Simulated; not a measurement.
# Cu2O (Cuprite) (Pn-3m): a series of runs

One crystal, Cu2O (Cuprite), is run at these levels: RPBE, r2SCAN+D3(BJ); tasks: band structure, single point, equation of state.

Everything below comes from runs of the program. Logs are shortened: lines on timing, memory, paths and dates and some standing lists are left out, and cuts for length are marked.

**Experimental background.**

From “Importance of surface oxygen vacancies for ultrafast hot carrier relaxation and transport in Cu2O”, 2021, arxiv:2103.03167, for a bulk crystal of Cu2O: band gap 2.17 eV (direct).

“Phonons, Nature of Bonding and Their Relation to Anomalous Thermal Expansion Behavior of M2O (M=Au, Ag, Cu)”, 2013, arxiv:1311.4701 quotes, for a bulk crystal of Cu2O: bulk modulus 112 GPa.

The runs below are set against these values where they give the same quantity.

### Step 1. The crystal as given

It takes space group Pn-3m (No. 224, cubic). Conventional cell: a = 4.260 Å, b = 4.260 Å, c = 4.260 Å, α = 90.00°, β = 90.00°, γ = 90.00°. Around Cu (site symmetry -3m) lie 2 O at 1.84 Å. Around O (site symmetry -43m) lie 4 Cu at 1.84 Å.

### Step 2. Band structure, RPBE

File input.yaml:

```yaml
crystal:
  lattice:
    - [4.26, 0.0, 0.0]
    - [0.0, 4.26, 0.0]
    - [0.0, 0.0, 4.26]
  atoms:
    - { symbol: Cu, position: [0.75, 0.25, 0.75] }
    - { symbol: Cu, position: [0.75, 0.75, 0.25] }
    - { symbol: Cu, position: [0.25, 0.75, 0.75] }
    - { symbol: Cu, position: [0.25, 0.25, 0.25] }
    - { symbol: O, position: [0.5, 0.5, 0.5] }
    - { symbol: O, position: [0.0, 0.0, 0.0] }
hamiltonian:
  xc: rpbe
  pseudopotentials: { kind: paw }
kpoints:
  mp_grid: { grid: [6, 6, 6] }
  band_path:
    path:
      - [[0.0, 0.0, 0.0], [0.0, 0.5, 0.0], [0.5, 0.5, 0.0], [0.0, 0.0, 0.0], [0.5, 0.5, 0.5], [0.0, 0.5, 0.0]]
      - [[0.5, 0.5, 0.0], [0.5, 0.5, 0.5]]
    npoints: 14
scf:
  occupations: { method: fermi_dirac, width: 0.05 }
  n_extra_bands: 15
output:
  forces: true
  stress: true
  eigenvalues: true
  fatbands: false
```

Potentials or basis: built-in PAW.

Launch:

```bash
> dft run input.yaml --threads 2 --pin off --max-ram 5120MiB --backend cpu --events-out ev --progress --plain --runs-dir out
```

Standard output:

```text
Warning: RAYON_NUM_THREADS=2 ignored (pool sized by the plan → 2); use --threads N
scf.n_extra_bands = 15 over 44 filled bands (N_el = 88.0): the run solves 59 bands
Engine: dft, aarch64-unknown-linux-gnu
Pseudopotentials: kind: paw
Pseudopotential: Cu, paw, valence charge 19, recommended cutoff 420 eV (normal), Cu.paw
Pseudopotential: O, paw, valence charge 6, recommended cutoff 420 eV (normal), O.paw
Functional definition: RPBE
  parameter kappa = 0.804
  parameter beta = 0.06672455060314922
  exchange = rpbe_x(kappa = kappa, mu = beta*pi^2/3)
  correlation = pbe_c(beta = beta)
Crystal: 6 atoms, lattice volume = 77.309 Å³
Basis set: ecut = 420 eV, 1503 PW (Γ), exchange–correlation on 60×60×60 points (8 copies of the dense FFT grid, shifted against one another)
Bands: 59, of which v1, the nominal top of the filled ones, is band 44 counted from 1 (43 counted from 0)
Symmetry: 48 space group operations
Space group: Pn-3m (ITA 224), of the structure as read, at distance tolerance 4.3e-5 Å
k-points: 20 of 216
Non-local potential: Cu, projectors of the file, l = 0: 3, l = 1: 2, l = 2: 3, l = 3: 1
Non-local potential: O, projectors of the file, l = 0: 2, l = 1: 2, l = 2: 1
PAW form: soft (Blöchl's): semilocal exchange-correlation on the pseudo side does not see the compensation charge
PAW frozen core: Cu, regenerated for the run's functional, and the local potential with it (the file was generated under x = pbe(κ = 0.804, μ = 0.2195149727645171), c = pbe(β = 0.06672455060314922))
PAW frozen core: O, regenerated for the run's functional, and the local potential with it (the file was generated under x = pbe(κ = 0.804, μ = 0.2195149727645171), c = pbe(β = 0.06672455060314922))
PAW one-centre angular grid: Cu, 590 points (default); XC on 64 Gauss nodes
PAW one-centre angular grid: O, 110 points (default); XC on 64 Gauss nodes
Initial density: superposition of atomic densities (neutral atoms: chi_scale 0, normalization atom), corrected by the library's trained network
Initial wavefunctions: pseudopotential atomic-orbital guess
Functional: x = rpbe, c = pbe(β = 0.06672455060314922)
SCF iter   1: F=—  HF=-27657.267510 eV  |F-HF|=—  |Δ(HF+E_count)|=         —  Δρ=8.67e-3  dr2=3.18e-2  ethr=1.77e-3  ⟨swp⟩=5.5  Hψ=4405  notcnv=0  defer=25
preconditioner: auto → Resta (q_TF=auto, 2.788 Å⁻¹)  ε∞=6.8  [insulator: Δε(μ)=0.542 eV  Ē_g=13.116 eV  σ=0.050 eV  W_gap=0.99  n_scr=26 (ndim 8)  ℏωp=31.6 eV  f_vac=0.023  D(μ)=0.00/eV (n_scr^D=0)  ε∞_Penn≈6.8]
SCF iter   2: F=—  HF=-27657.267169 eV  |F-HF|=—  |Δ(HF+E_count)|=   3.41e-4  Δρ=6.07e-3  dr2=1.52e-2  ethr=3.62e-5  ⟨swp⟩=2.6  Hψ=2239  notcnv=0  defer=162
SCF iter   3: F=—  HF=-27657.262205 eV  |F-HF|=—  |Δ(HF+E_count)|=   4.96e-3  Δρ=1.48e-3  dr2=8.33e-4  ethr=1.72e-5  ⟨swp⟩=2.1  Hψ=1601  notcnv=0  defer=162
SCF iter   4: F=—  HF=-27657.262411 eV  |F-HF|=—  |Δ(HF+E_count)|=   2.06e-4  Δρ=4.24e-4  dr2=8.35e-5  ethr=9.46e-7  ⟨swp⟩=1.7  Hψ=1100  notcnv=0  defer=162
SCF iter   5: F=—  HF=-27657.262217 eV  |F-HF|=—  |Δ(HF+E_count)|=   1.94e-4  Δρ=1.99e-4  dr2=1.61e-5  ethr=9.49e-8  ⟨swp⟩=2.1  Hψ=1421  notcnv=0  defer=162
SCF iter   6: F=—  HF=-27657.262228 eV  |F-HF|=—  |Δ(HF+E_count)|=   1.05e-5  Δρ=3.51e-5  dr2=6.03e-7  ethr=1.83e-8  ⟨swp⟩=2.0  Hψ=1549  notcnv=0  defer=162
SCF iter   7: F=—  HF=-27657.262228 eV  |F-HF|=—  |Δ(HF+E_count)|=   5.78e-7  Δρ=1.94e-5  dr2=2.32e-7  ethr=1.14e-10  ⟨swp⟩=9.0  Hψ=5463  notcnv=0
SCF iter   8: F=-27657.262228 eV  HF=-27657.262228 eV  |F-HF|=7.28e-9  |Δ(HF+E_count)|=   1.49e-7  Δρ=2.58e-6  dr2=5.26e-9  ethr=1.14e-10  ⟨swp⟩=5.0  Hψ=4186  notcnv=0
SCF 1 converged in 8 iterations: F = -27657.262228 eV  dr2 = 5.26e-9
NSCF: frozen V_eff on 86 k-points
SCF converged after 8 iterations
Free energy (F): -27657.262228 eV
Harris-Foulkes:  -27657.262228 eV  (|F-HF|=7.28e-9)
Internal energy: -27657.262145 eV  (E = F + TS)
E sigma→0 (E₀):  -27657.262187 eV
Entropy (-TS):   -0.000083 eV (-0.014 meV/atom)
Fermi energy:    11.491700 eV
--- Per-component energies (eV) ---
  E_band       = -1818.100984
  E_kinetic    = 1545.258565
  E_local      = -19745.703650  (includes V_loc(G=0)·N_el)
  E_nonlocal   = 1674.737086
  E_hartree    = 8625.743136
  E_xc         = -499.856776
  E_vxc        = -641.170458  (∫ρ·V_xc dr)
  E_paw        = -7006.976630  (= ΣΔE_a)
  E_vpaw       = -1902.714410  (= ΣTr[D̂ρ^β])
  E_aug_tail   = 0.006120  (compensation charges beyond the density's cutoff)
  E_ewald      = -12250.259150
  E_core_change = -0.210847  (= ΣΔE_core)
  E_smearing   = -0.000083  (= −TS)
  E_closure    = -0.000000  (closes the sum)
  Σ components = -27657.262228   (vs F -27657.262228, Δ=0.00e0)
--- Forces (eV/Å), atoms counted from 1 ---
  atom   1  Cu     0.00000000    -0.00000000     0.00000000
  atom   2  Cu     0.00000000    -0.00000000     0.00000000
  atom   3  Cu     0.00000000    -0.00000000    -0.00000000
  atom   4  Cu     0.00000000    -0.00000000     0.00000000
  atom   5  O     -0.00000000     0.00000000    -0.00000000
  atom   6  O     -0.00000000     0.00000000    -0.00000000
  max |Σ_I F_I| component: 9.25e-18 eV/Å
--- Stress (GPa, compression-positive) ---
        7.559735       0.000000       0.000000
        0.000000       7.559735       0.000000
        0.000000       0.000000       7.559735
  P = ⅓ Tr σ = 7.5597 GPa (75.597 kbar)
--- Band table (eV; the first three rows and the last of 20) ---
  k-point 0: bands = ["-101.0334", "-101.0320", "-101.0320", "-101.0320", "-58.5114", "-58.4972", "-58.4972", "-58.4972", "-58.2799", "-58.2799", "-58.2723", "-58.2723", "-58.2723", "-58.2689", "-58.2689", "-58.2689", "-9.1351", "-8.3985", "3.8898", "3.8898", "3.8898", "6.2907", "6.3196", "6.3196", "6.3196", "8.1509", "8.1509", "8.2854", "8.2854", "8.2854", "9.1591", "9.1591", "9.2744", "9.2744", "9.2744", "9.4144", "9.4144", "9.4144", "9.6102", "9.6102", "9.6102", "11.1749", "11.1749", "11.1749", "11.7118", "12.4052", "12.4052", "19.1329", "19.1329", "19.1329", "20.4949", "20.4949", "20.4949", "21.6960", "23.8493", "23.8493", "23.8877", "23.8877", "23.8877"]
  k-point 1: bands = ["-101.0333", "-101.0321", "-101.0320", "-101.0320", "-58.5105", "-58.4982", "-58.4972", "-58.4972", "-58.2794", "-58.2792", "-58.2728", "-58.2721", "-58.2721", "-58.2697", "-58.2691", "-58.2691", "-9.0850", "-8.4468", "3.9587", "3.9922", "3.9922", "5.7288", "6.0624", "6.0624", "6.7465", "8.1998", "8.2866", "8.3089", "8.4748", "8.4748", "9.1470", "9.1786", "9.2152", "9.3112", "9.3112", "9.3219", "9.4707", "9.4707", "9.4757", "9.5868", "9.5868", "10.3154", "11.1069", "11.1069", "11.9520", "12.8417", "13.3152", "18.6547", "19.0035", "19.0035", "19.1615", "19.9172", "19.9172", "22.7210", "23.6614", "24.0550", "24.6421", "24.6421", "25.5328"]
  k-point 2: bands = ["-101.0331", "-101.0324", "-101.0320", "-101.0320", "-58.5079", "-58.5008", "-58.4972", "-58.4972", "-58.2780", "-58.2772", "-58.2742", "-58.2717", "-58.2717", "-58.2717", "-58.2695", "-58.2695", "-8.9488", "-8.5798", "4.1745", "4.2671", "4.2671", "5.0955", "5.5529", "5.5529", "7.2041", "8.1925", "8.3498", "8.5823", "8.7919", "8.7919", "8.9619", "9.0338", "9.1195", "9.2321", "9.2618", "9.2618", "9.3849", "9.4406", "9.5129", "9.5129", "9.7659", "9.7659", "10.9251", "10.9251", "12.6049", "13.9172", "13.9217", "17.1881", "18.7462", "18.7462", "18.8431", "19.1571", "19.1571", "22.4839", "24.0591", "24.9846", "25.6613", "25.6613", "25.7449"]
  k-point 19: bands = ["-101.0325", "-101.0323", "-101.0323", "-101.0323", "-58.5120", "-58.4971", "-58.4971", "-58.4971", "-58.2791", "-58.2791", "-58.2791", "-58.2693", "-58.2693", "-58.2691", "-58.2691", "-58.2691", "-8.9593", "-8.4747", "3.9857", "3.9857", "3.9857", "5.4426", "5.4426", "5.4426", "7.9416", "7.9416", "7.9416", "8.6543", "8.6543", "8.8809", "8.8809", "8.8809", "9.2318", "9.2318", "9.2318", "9.4262", "9.4262", "9.4262", "9.5565", "9.5565", "10.1923", "10.6059", "10.6059", "10.6059", "13.6197", "13.6197", "13.6197", "16.0699", "16.0699", "16.0699", "18.2708", "18.8952", "25.1171", "25.1171", "26.1854", "26.1854", "26.1854", "27.4287", "27.4287"]
```

Run time: 8.6 s. Hardware: 2 threads of Arm Neoverse V1, shared host; peak memory 0.43 GiB.

What came out:

* Free energy: -27657.2622 eV
* Pressure: 7.6 GPa
* Band gap on the k mesh: 0.54 eV, direct
* Band gap along the path: 0.54 eV, direct

Levels at the corners of the path, in eV from the valence-band top:
```
point  band 40  band 41  band 42  band 43  band 44  band 45  band 46  band 47  band 48  band 49
    Γ    -1.56    -1.56     0.00     0.00     0.00     0.54     1.23     1.23     7.96     7.96
    X    -1.68    -1.20    -1.20    -0.39    -0.39     2.26     2.26     4.23     4.23     7.44
    M    -1.48    -1.22    -1.22    -0.65    -0.65     1.92     1.92     3.84     3.84     6.84
    Γ    -1.56    -1.56     0.00     0.00     0.00     0.54     1.23     1.23     7.96     7.96
    R    -1.62    -0.98    -0.57    -0.57    -0.57     2.44     2.44     2.44     4.90     4.90
    X    -1.68    -1.20    -1.20    -0.39    -0.39     2.26     2.26     4.23     4.23     7.44
    M    -1.48    -1.22    -1.22    -0.65    -0.65     1.92     1.92     3.84     3.84     6.84
    R    -1.62    -0.98    -0.57    -0.57    -0.57     2.44     2.44     2.44     4.90     4.90
```

Caveat: the pressure holds a Pulay correction of +0.4 GPa for the finite cutoff; the PAW data sets come from PBE, with cores solved anew for the run's functional, which leaves a small shift of forces and pressure.

(Continued in part 2 of 2.)
